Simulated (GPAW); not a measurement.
Runs of GPAW 26.7.0 on ZnS (Wurtzite-2H). The structure is hexagonal, space group P6_3mc (No. 186). The conventional cell has a = 3.811 Å, b = 3.811 Å, c = 6.234 Å, α = 90.00°, β = 90.00°, γ = 120.00°. Around Zn (site symmetry 3m) lie 4 S at 2.31 to 2.40 Å. Around S (site symmetry 3m) lie 4 Zn at 2.31 to 2.40 Å. 

```tsv
task	level	potentials or basis	cell	cutoff (eV)	band path	band points	optimizer	fmax	max steps	grid spacing	gap on the mesh (eV)	pressure (GPa)	relaxed volume (Å³/atom)	largest force (eV/Å)
band structure	r4SCAN	GPAW PAW data sets (gpaw-data 1.2.1), pw	as given	600	GMKGALHA,LM,KH	80	-	-	-	-	2.75	-0.9	-	0.33
relaxation of cell and atoms	PBEsol+D3	PAW data sets generated in the run's folder for this functional, pw	relaxed	600	-	-	BFGS	0.05 eV/Å	40	-	2.29	0.1	18.70	0.01
relaxation of cell and atoms	revTPSS+D3	GPAW PAW data sets (gpaw-data 1.2.1), pw	relaxed	600	-	-	BFGS	0.05 eV/Å	60	-	2.47	0.0	18.90	0.01
band structure	mBEEF	GPAW PAW data sets (gpaw-data 1.2.1), pw	as given	600	GMKGALHA,LM,KH	100	-	-	-	-	3.08	1.6	-	0.33
band structure	PBE	GPAW PAW data sets (gpaw-data 1.2.1), newer versions, pw	as given	600	GMKGALHA,LM,KH	100	-	-	-	-	2.25	2.4	-	0.33
relaxation of cell and atoms	SCAN+D3(BJ)	GPAW PAW data sets (gpaw-data 1.2.1), pw	relaxed	600	-	-	LBFGS	0.02 eV/Å	100	-	(b)	0.0	19.18	0.02
band structure	PBE	SG15 ONCV 1.2, pw	as given	1100	GMKGALHA,LM,KH	100	-	-	-	-	2.25	2.5	-	0.33
relaxation of cell and atoms	r4SCAN	GPAW PAW data sets (gpaw-data 1.2.1), pw	relaxed	600	-	-	BFGS	0.02 eV/Å	60	-	2.78	0.0	19.34	0.01
relaxation of cell and atoms	r2SCAN	GPAW PAW data sets (gpaw-data 1.2.1), pw	relaxed	600	-	-	BFGS	0.02 eV/Å	40	-	2.82	0.1	(a)	0.01
band structure	r2SCAN	GPAW PAW data sets (gpaw-data 1.2.1), pw	as given	600	GMKGALHA,LM,KH	80	-	-	-	-	2.82	-0.3	-	0.31
band structure	PBE	GPAW PAW data sets (gpaw-data 1.2.1), lcao:dzp	as given	-	GMKGALHA,LM,KH	60	-	-	-	0.2 Å	2.24	-	-	0.34
```

Alike in all rows: no spin polarisation; k mesh 6 × 6 × 3; smearing fermi-dirac 0.05 eV.

Problem. Fill in the values left out.

Solution. (a) 19.45; (b) 2.81.

Caveats: the PAW data sets were made with another functional, which shifts forces and pressure a little (some runs); the real-space grid changes only in steps as the cell moves (some runs); an odd mesh through Γ misses points on the zone boundary, where band edges often lie (some runs); the real-space grid adds noise to forces (some runs); the basis of atomic orbitals isn't converged, which shifts pressures, moduli and gaps (some runs).

Not every run made on this cell is shown here.

Timing: 11 timed runs behind this (inputs of 4 atoms) took 58 s to 33 min of wall time each (median 7.8 min), on one thread of various Arm Neoverse and Intel Xeon processors. For example: PBEsol+D3 cell relaxation, 81 s; r2SCAN band structure, 6.2 min; revTPSS+D3 cell relaxation, 7.8 min; mBEEF band structure, 10 min; SCAN+D3(BJ) cell relaxation, 22 min; r4SCAN cell relaxation, 33 min. This isn't a like-for-like benchmark. The hosts were shared with other jobs, which can slow a run.
